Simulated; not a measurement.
CsRb under changes of volume

One of the cells (108.402 Å³/atom); the others are scaled copies at fixed shape and fractional positions:

```
CELL_PARAMETERS angstrom
3.03786 -4.25315 0.00000
3.03786 4.25315 0.00000
0.00000 0.00000 8.38994
ATOMIC_POSITIONS crystal
Cs 0.00000 0.00000 0.00000
Rb 0.50000 0.50000 0.50000
```

The cell comes from a database or a generator and needn't be the stable form of this composition.

* Program: an electronic-structure code
* Functional: PBE
* Potentials or basis: built-in PAW
* Cutoff: 420 eV (not typed: the program's choice for these potentials)
* k mesh: 6 × 6 × 3
* Occupations: fermi-dirac, width 0.05 eV
* Spin: no spin polarisation

```csv
volume (Å³/atom),energy over the lowest point (meV/atom),pressure (GPa)
101.898,0.25,0.0
104.066,0.00,0.0
106.234,0.38,-0.1
108.402,1.34,-0.1
110.570,2.81,-0.1
112.738,?,?
114.906,7.16,-0.2
```

Problem. What does the run at 112.738 Å³/atom give?

Solution. Energy over the lowest point 4.77 meV/atom; pressure -0.2 GPa.

Worked out: A Birch-Murnaghan fit of order 3 (a polynomial in V^(-2/3)) to the other rows has its minimum at 103.81 Å³/atom with B0 = V·E''(V) = 2.2 GPa and B' = 3.4 at fixed shape and positions, which overstates the stiffness. It gives 4.77 meV/atom at 112.738 Å³/atom, against the run's 4.77, and -dE/dV = -0.2 GPa, against -0.2.

Energies are extrapolated to zero smearing.

Timing: 7 timed runs behind this (PBE single point; inputs of 2 atoms) took 6.6 to 9.4 s of wall time each (median 7.3 s), on one thread of Arm Neoverse N1. Launch command: `dft run input.yaml --threads 1 --pin off --max-ram 2560MiB --backend cpu --events-out ev --progress --plain --runs-dir out`. The hosts were shared with other jobs. The program was a development build.
